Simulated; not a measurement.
A plane-wave DFT run (scalar-relativistic PAW potentials unless the input names others): input and command.

```yaml
crystal:
  lattice:
    - [0.0, 2.17824, 2.35976]
    - [2.17824, 0.0, 2.35976]
    - [2.17824, 2.17824, 0.0]
  atoms:
    - { symbol: B, position: [0.0, 0.0, 0.0] }
    - { symbol: P, position: [0.75, 0.75, 0.75] }
basis:
  ecutwfc: 420
kpoints:
  mp_grid: { grid: [10, 10, 10] }
hamiltonian:
  xc: lda
scf:
  occupations: { method: gaussian, width: 0.05 }
  max_iter: many
output:
  forces: true
  eigenvalues: true
  stress: true
```

```bash
dft run input.yaml --threads 1 --pin off --max-ram 2560MiB --backend cpu --events-out ev --progress --plain --runs-dir out
```

Q: What will the program do with this input?

A: The program refuses it, because of a value of the wrong type (scf.max_iter: not typed → "many"). Without that key it is accepted.

Abridged log:
```
Error: YAML parse error: error: line 17 column 13: invalid u64
  --> <input>:17:13
   |
15 | scf:
16 |   occupations: { method: gaussian, width: 0.05 }
17 |   max_iter: many
   |             ^ invalid u64
18 | output:
19 |   forces: true
   |
```